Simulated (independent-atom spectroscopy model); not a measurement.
## X-ray fluorescence of Sn₄P₃

Material: Sn₄P₃, density 5.767 g/cm³ (from a DFT-relaxed cell). Simulated primary fluorescence of a thick homogeneous sample (Sherman equation, xraylib cascade cross sections); no secondary enhancement or detector response. Only a fixed set of main lines is modelled (Kα, Kβ; from Sc Lℓ, Lη, Lα, Lβ1-4,6,15, Lγ1-3; from Gd Mα and Mβ, which are rough), and Siegbahn partners within 80 eV are merged at their weighted mean. Lines under 1 keV or 0.3 % are left out.

Input settings:

```yaml
task: "xrf"
elements: ["Sn", "P"]
counts: [4, 3]
density: 5.767   # g/cm^3
photon_energy: 59.54   # keV
incidence_angle: 90   # deg
take_off_angle: 30   # deg
```

Conditions: 59.54 keV photons, incidence 90°, take-off 30° from the surface.

| energy (keV) | assignment | relative intensity | depth (μm) |
| --- | --- | --- | --- |
| 25.044 | Sn Kα2 | 52.5 | 66 |
| 25.271 | Sn Kα1 | 100.0 | 68 |
| 28.471 | Sn Kβ1,3 | 35.7 | 86 |
| 29.111 | Sn Kβ2 | 7.0 | 90 |

The depth is the 1/e sampling depth of each line in this geometry.

No peak is listed for P: its lines are not excited, lie outside the range or fall under the cut.
